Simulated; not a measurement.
**TiSi2: what changed settings do**

All trials start from this input:

```yaml
crystal:
  lattice:
    - [-1.472872, 1.71213, 4.212083]
    - [1.472872, -1.71213, 4.212083]
    - [1.472872, 1.71213, -4.212083]
  atoms:
    - { symbol: Ti, position: [0.0, 0.0, 0.0] }
    - { symbol: Si, position: [0.329922, 0.329922, 0.0] }
    - { symbol: Si, position: [0.670078, 0.670078, 0.0] }
basis:
  ecutwfc: 420
kpoints:
  mp_grid: { grid: [6, 6, 6] }
hamiltonian:
  xc: pbe
scf:
  occupations: { method: gaussian, width: 0.1 }
output:
  forces: true
  stress: true
  eigenvalues: true
```

Command:

```bash
dft run input.yaml --threads 1 --pin off --max-ram 1331MiB --backend cpu --events-out ev --progress --plain --runs-dir out
```

The run converges in 6 SCF iterations on 46 irreducible k-points: pressure 0.44 GPa, largest force 0.171 eV/Å, no gap.

Settings here are deliberately varied, not converged. Each trial's input is given as a difference from the reference's; energies are extrapolated to zero smearing where there is one, and pressure is positive in compression.

Trial 1 (origin moved):

```diff
 crystal:
   atoms:
-    - { symbol: Ti, position: [0.0, 0.0, 0.0] }
-    - { symbol: Si, position: [0.329922, 0.329922, 0.0] }
-    - { symbol: Si, position: [0.670078, 0.670078, 0.0] }
+    - { symbol: Ti, position: [0.148, 0.268, 0.863] }
+    - { symbol: Si, position: [0.477922, 0.597922, 0.863] }
+    - { symbol: Si, position: [0.818078, 0.938078, 0.863] }
+  symmetry: { time_reversal: false }
 kpoints:
-  mp_grid: { grid: [6, 6, 6] }
+  mp_grid: { grid: [5, 6, 3] }
```

The program refuses the input:

```text
Error: inconsistent input (crystal.symmetry.time_reversal, crystal.symmetry.detect): time_reversal: false is refused where crystal.symmetry.detect is not typed false — with detection left on, false cannot take time reversal from the run: detection, or the section that takes its place, decides whether it is kept …
```

Next try, with these keys changed back:

```diff
 crystal:
   atoms:
-    - { symbol: Ti, position: [0.148, 0.268, 0.863] }
-    - { symbol: Si, position: [0.477922, 0.597922, 0.863] }
-    - { symbol: Si, position: [0.818078, 0.938078, 0.863] }
+    - { symbol: Ti, position: [0.0, 0.0, 0.0] }
+    - { symbol: Si, position: [0.329922, 0.329922, 0.0] }
+    - { symbol: Si, position: [0.670078, 0.670078, 0.0] }
```

The message stays the same; the change is kept.

Next try, with these keys changed back:

```diff
 crystal:
-  symmetry: { time_reversal: false }
```

The run converges in 6 SCF iterations on 46 irreducible k-points: energy 1.91 meV per atom above the reference, pressure 0.33 GPa, largest force 0.138 eV/Å, no gap. It warns that the mesh lowers the symmetry.

Trial 2 (volume scaled):

```diff
 crystal:
   lattice:
-    - [-1.472872, 1.71213, 4.212083]
-    - [1.472872, -1.71213, 4.212083]
-    - [1.472872, 1.71213, -4.212083]
+    - [-1.5064669168, 1.7511821817, 4.3081569141]
+    - [1.5064669168, -1.7511821817, 4.3081569141]
+    - [1.5064669168, 1.7511821817, -4.3081569141]
```

The run converges in 6 SCF iterations on 46 irreducible k-points: energy 24.1 meV per atom above the reference, pressure -7.70 GPa, largest force 0.118 eV/Å, no gap.

Trial 3 (origin moved):

```diff
 crystal:
   atoms:
-    - { symbol: Ti, position: [0.0, 0.0, 0.0] }
-    - { symbol: Si, position: [0.329922, 0.329922, 0.0] }
-    - { symbol: Si, position: [0.670078, 0.670078, 0.0] }
+    - { symbol: Ti, position: [0.424, 0.521, 0.903] }
+    - { symbol: Si, position: [0.753922, 0.850922, 0.903] }
+    - { symbol: Si, position: [1.094078, 1.191078, 0.903] }
+  symmetry: { detect: true }
-basis:
-  ecutwfc: 420
+basis: {}
 kpoints:
-  mp_grid: { grid: [6, 6, 6] }
+  mp_grid: { grid: [2, 2, 2] }
 scf:
-  occupations: { method: gaussian, width: 0.1 }
+  occupations: { method: methfessel_paxton, width: 0.1 }
+  eigensolver: { kind: davidson }
+  max_iter: 100
 output:
+  dos: { method: smearing }
```

The run converges in 7 SCF iterations on 5 irreducible k-points: energy 212 meV per atom below the reference, pressure -3.57 GPa, largest force 0.737 eV/Å, no gap.

Trial 4:

```diff
 basis:
-  ecutwfc: 420
+  ecutwfc: 150
 kpoints:
-  mp_grid: { grid: [6, 6, 6] }
+  mp_grid: { kspacing: 0.78 }
 hamiltonian:
-  xc: pbe
+  xc: lda
 scf:
+  eigensolver: { real_solve: false }
+  max_iter: 57
```

The run converges in 8 SCF iterations on 18 irreducible k-points: pressure -3.48 GPa (unreliable at so low a cutoff), largest force 0.244 eV/Å (unreliable too), no gap. It warns that the cutoff lies under the recommended one, 420 eV for these potentials.

Trial 5 (one atom moved):

```diff
 crystal:
   atoms:
-    - { symbol: Si, position: [0.329922, 0.329922, 0.0] }
+    - { symbol: Si, position: [0.344523695, 0.329922, 0.014601695] }
 basis:
-  ecutwfc: 420
+  ecutwfc: "9 Ha"
 kpoints:
-  mp_grid: { grid: [6, 6, 6] }
+  mp_grid: { kspacing: 0.86 }
 hamiltonian:
-  xc: pbe
+  xc: pbesol
+  hubbard:
+    sites: [{ species: Ti, l: d, u_eff: 7.0 }]
+    projectors: ortho-atomic
 scf:
-  occupations: { method: gaussian, width: 0.1 }
+  occupations: { method: fermi_dirac, width: "300 K" }
```

The run converges in 33 SCF iterations on 24 irreducible k-points: pressure 5.78 GPa (unreliable at so low a cutoff), largest force 0.591 eV/Å (unreliable too), no gap. It warns that the cutoff lies under the recommended one, 420 eV for these potentials; that the count of filled bands differs between k-points. Under a U the state reached may not be the lowest.

Trial 6:

```diff
 kpoints:
-  mp_grid: { grid: [6, 6, 6] }
+  mp_grid: { grid: [7, 6, 3] }
 hamiltonian:
-  xc: pbe
+  xc: lda
 scf:
+  mixing:
+    algorithm: broyden
+    beta: 0.16
+    preconditioner: kerker
+    globalisation: backtrack
+  max_iter: 97
```

The run converges in 8 SCF iterations on 64 irreducible k-points: pressure -6.47 GPa, largest force 0.048 eV/Å, no gap. It warns that the mesh lowers the symmetry.

Trial 7:

```diff
 crystal:
   atoms:
-    - { symbol: Ti, position: [0.0, 0.0, 0.0] }
+    - { symbol: Ti, position: [0.0, 0.0, 0.0], spin: -1.0 }
 basis:
-  ecutwfc: 420
+  ecutwfc: 60
+  ecutrho_ratio: 12
 scf:
+  lower_state_search: "off"
+  n_extra_bands: 8
+  mixing: { algorithm: anderson, beta: 0.11, preconditioner: ldos, q_tf: 0.93 }
+  max_iter: 52
 output:
+  populations: true
+magnetization:
+  spin_polarized: true
```

The program refuses the input:

```text
Error: inconsistent input (scf.mixing.q_tf, scf.mixing.preconditioner): is only consumed by preconditioner: auto | kerker | kerker_dos | resta | local_kerker
```

Next try, with these keys changed back:

```diff
 scf:
-  mixing: { algorithm: anderson, beta: 0.11, preconditioner: ldos, q_tf: 0.93 }
```

The run converges in 14 SCF iterations on 46 irreducible k-points: energy 81.48 eV per atom above the reference, pressure -43.99 GPa (unreliable at so low a cutoff), largest force 0.766 eV/Å (unreliable too), no gap, cell moment 0.00 μB. It warns that the cutoff lies under the recommended one, 420 eV for these potentials; that the starting moments were lost.

Trial 8 (volume scaled):

```diff
 crystal:
   lattice:
-    - [-1.472872, 1.71213, 4.212083]
-    - [1.472872, -1.71213, 4.212083]
-    - [1.472872, 1.71213, -4.212083]
+    - [-1.6554946727, 1.924418479, 4.734342813]
+    - [1.6554946727, -1.924418479, 4.734342813]
+    - [1.6554946727, 1.924418479, -4.734342813]
   atoms:
-    - { symbol: Ti, position: [0.0, 0.0, 0.0] }
+    - { symbol: Ti, position: [0.0, 0.0, 0.0], spin: 3.0 }
 kpoints:
-  mp_grid: { grid: [6, 6, 6] }
+  mp_grid: { grid: [2, 4, 2] }
 scf:
-  occupations: { method: gaussian, width: 0.1 }
+  occupations: { method: fermi_dirac, width: "300 K" }
+  lower_state_search: "off"
+  n_extra_bands: 3
+  max_iter: 50
 output:
+  populations: true
+magnetization:
+  spin_polarized: true
+  initial_magnetization: 4.5
+  spin_locking: { lock_magnetization: hard }
```

The run converges in 10 SCF iterations on 9 irreducible k-points: energy 1.42 eV per atom above the reference, pressure -9.30 GPa, largest force 0.093 eV/Å, no gap, cell moment 4.50 μB. It warns that the bands leave little room for a larger moment; that the SCF threshold is loose for the stress; that the mesh lowers the symmetry.